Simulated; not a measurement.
# CdSe (F-43m): settings compared, part 2 of 2

Earlier steps stand in the parts before.

## (6) Single point, PBE+D4, collinear spin, ferromagnetic start, 28.36 Å³/atom (volume scaled by 0.98)

Contents of input.yaml:

```yaml
crystal:
  lattice:
    - [0.0, 3.0496647307, 3.0496647307]
    - [3.0496647307, 0.0, 3.0496647307]
    - [3.0496647307, 3.0496647307, 0.0]
  atoms:
    - { symbol: Cd, position: [0.0, 0.0, 0.0], spin: 1.0 }
    - { symbol: Se, position: [0.25, 0.25, 0.25] }
kpoints:
  mp_grid: { grid: [8, 8, 8] }
scf:
  occupations: { method: fermi_dirac, width: 0.05 }
hamiltonian:
  xc: pbe
  dispersion: d4
  pseudopotentials: { kind: all_electron, lapw: { basis_error: 0.002 } }
magnetization:
  spin_polarized: true
  initial_magnetization: 1.0
  spin_locking: { lock_magnetization: hard }
output:
  forces: true
  stress: true
  eigenvalues: true
```

Potentials or basis: all-electron LAPW, scalar-relativistic.

Started as:

```sh
dft run input.yaml --threads 1 --pin off --max-ram 2560MiB --backend cpu --events-out ev --progress --plain --runs-dir out
```

Run time: 21 s. Hardware: 1 thread of Intel Xeon Platinum 8488C (Sapphire Rapids), shared host; peak memory 0.42 GiB.

It converged, with:

| Property | Result |
| --- | --- |
| Free energy | -218361.2956 eV |
| Pressure | 4.3 GPa |
| Absolute moment | 1.00 μB per cell |
| Site moments | Cd +0.20; Se +0.44 μB |

Caveat: the total moment is fixed, so each spin has its own Fermi level.

## (7) Single point, PBE+D4, collinear spin, ferromagnetic start, 28.94 Å³/atom

input.yaml: that of step 6 with these lines changed.

```diff
@@ -2,5 +2,5 @@
   lattice:
-    - [0.0, 3.0496647307, 3.0496647307]
-    - [3.0496647307, 0.0, 3.0496647307]
-    - [3.0496647307, 3.0496647307, 0.0]
+    - [0.0, 3.0702711986, 3.0702711986]
+    - [3.0702711986, 0.0, 3.0702711986]
+    - [3.0702711986, 3.0702711986, 0.0]
   atoms:
```

Started as:

```sh
dft run input.yaml --threads 1 --pin off --max-ram 2560MiB --backend cpu --events-out ev --progress --plain --runs-dir out
```

Wall time 21 s (1 thread of Intel Xeon Platinum 8488C (Sapphire Rapids), shared host); peak memory 0.42 GiB.

It converged, with:

```yaml
Free_energy: -218361.3233 eV
Pressure: 3.4 GPa
Absolute_moment: 1.00 μB per cell
Site_moments: Cd +0.20; Se +0.45 μB
```

Caveat: the total moment is fixed, so each spin has its own Fermi level.

## (8) Single point, PBE+D4, collinear spin, ferromagnetic start, 29.52 Å³/atom (volume scaled by 1.02)

input.yaml: that of step 7 with these lines changed.

```diff
@@ -2,5 +2,5 @@
   lattice:
-    - [0.0, 3.0702711986, 3.0702711986]
-    - [3.0702711986, 0.0, 3.0702711986]
-    - [3.0702711986, 3.0702711986, 0.0]
+    - [0.0, 3.090604713, 3.090604713]
+    - [3.090604713, 0.0, 3.090604713]
+    - [3.090604713, 3.090604713, 0.0]
   atoms:
```

Started as:

```sh
dft run input.yaml --threads 1 --pin off --max-ram 2560MiB --backend cpu --events-out ev --progress --plain --runs-dir out
```

Wall time 22 s (1 thread of Intel Xeon Platinum 8488C (Sapphire Rapids), shared host); peak memory 0.42 GiB.

Results (log left out):

| Property | Result |
| --- | --- |
| Free energy | -218361.3446 eV |
| Pressure | 2.6 GPa |
| Absolute moment | 1.00 μB per cell |
| Site moments | Cd +0.20; Se +0.46 μB |

Caveat: the total moment is fixed, so each spin has its own Fermi level.

## (9) Single point, PBE+D4, collinear spin, ferromagnetic start, 30.10 Å³/atom (volume scaled by 1.04)

input.yaml: that of step 8 with these lines changed.

```diff
@@ -2,5 +2,5 @@
   lattice:
-    - [0.0, 3.090604713, 3.090604713]
-    - [3.090604713, 0.0, 3.090604713]
-    - [3.090604713, 3.090604713, 0.0]
+    - [0.0, 3.1106741371, 3.1106741371]
+    - [3.1106741371, 0.0, 3.1106741371]
+    - [3.1106741371, 3.1106741371, 0.0]
   atoms:
```

Potentials or basis: all-electron LAPW, scalar-relativistic.

Started as:

```sh
dft run input.yaml --threads 1 --pin off --max-ram 2560MiB --backend cpu --events-out ev --progress --plain --runs-dir out
```

Run time: 23 s. Hardware: 1 thread of Intel Xeon Platinum 8488C (Sapphire Rapids), shared host; peak memory 0.42 GiB.

The run converged. Its results:

```yaml
Free_energy: -218361.3607 eV
Pressure: 1.9 GPa
Absolute_moment: 1.00 μB per cell
Site_moments: Cd +0.20; Se +0.47 μB
```

Caveat: the total moment is fixed, so each spin has its own Fermi level.

## (10) Single point, PBE+D4, collinear spin, ferromagnetic start, 30.68 Å³/atom (volume scaled by 1.06)

input.yaml: that of step 9 with these lines changed.

```diff
@@ -2,5 +2,5 @@
   lattice:
-    - [0.0, 3.1106741371, 3.1106741371]
-    - [3.1106741371, 0.0, 3.1106741371]
-    - [3.1106741371, 3.1106741371, 0.0]
+    - [0.0, 3.1304878824, 3.1304878824]
+    - [3.1304878824, 0.0, 3.1304878824]
+    - [3.1304878824, 3.1304878824, 0.0]
   atoms:
```

Started as:

```sh
dft run input.yaml --threads 1 --pin off --max-ram 2560MiB --backend cpu --events-out ev --progress --plain --runs-dir out
```

It took 22 s on 1 thread of Intel Xeon Platinum 8488C (Sapphire Rapids), shared host; peak memory 0.41 GiB.

Results (log left out):

- Free energy: -218361.3720 eV
- Pressure: 1.3 GPa
- Absolute moment: 1.00 μB per cell
- Site moments: Cd +0.21; Se +0.47 μB

Caveat: the total moment is fixed, so each spin has its own Fermi level.

## (11) Equation of state, PBE+D4, collinear spin, ferromagnetic start

No new run: the results of the series are fitted here.

Results:

| Item | Value |
| --- | --- |
| Equilibrium volume | 32.38 Å³/atom (rough: see the caveat) |
| Bulk modulus | 18.9 GPa (rough) |

Energy against volume, from the lowest point:
```tsv
volume (Å³/atom)	energy (meV/atom)
27.206	77.56
27.784	55.81
28.363	38.24
28.942	24.38
29.521	13.70
30.100	5.68
30.679	0.00
```

Caveat: the fit is doubtful: noisy points or a state that changes with volume; the minimum lies near or beyond the end of the volumes run; the total moment is fixed, so each spin has its own Fermi level.

## (12) For comparison

An earlier run on the cell as given: functional PBE; potentials or basis all-electron LAPW, scalar-relativistic; cutoff 266 eV (chosen from the basis error); basis error allowed 0.001 eV/atom; k mesh 8 × 8 × 8; occupations fermi-dirac, width 0.05 eV; no spin polarisation.

* Pressure: 1.3 GPa
* Band gap on the k mesh: 0.55 eV, direct
* Loewdin charges: Cd +1.22; Se -1.04 e

## (13) The runs side by side

```csv
task,level,potentials or basis,spin,fixed moment (μB),k mesh,cutoff (eV),smearing,basis error allowed,gap on the mesh (eV),pressure (GPa)
density of states,PBE+D3(BJ)+ATM,"all-electron LAPW, scalar-relativistic","collinear, random start",-,8 × 8 × 8,266,fermi-dirac 0.025 eV,0.001 eV/atom,0.55,-0.5
band structure,PBEsol+D4,"all-electron LAPW, relativistic spinors","SOC, no magnetisation",-,6 × 6 × 6,266,fixed,0.001 eV/atom,0.30,-2.4
equation of state,PBE+D4,"all-electron LAPW, scalar-relativistic","collinear, ferromagnetic start",1.0,8 × 8 × 8,-,fermi-dirac 0.05 eV,0.002 eV/atom,-,-
single point,PBE,"all-electron LAPW, scalar-relativistic",off,-,8 × 8 × 8,266,fermi-dirac 0.05 eV,0.001 eV/atom,0.55,1.3
```

Alike in all rows: cell as given.

Caveats: the starting moments weren't kept (some runs); the fit is doubtful: noisy points or a state that changes with volume (some runs); the minimum lies near or beyond the end of the volumes run (some runs); the total moment is fixed, so each spin has its own Fermi level (some runs).

Compare energies only between runs with the same functional and basis.
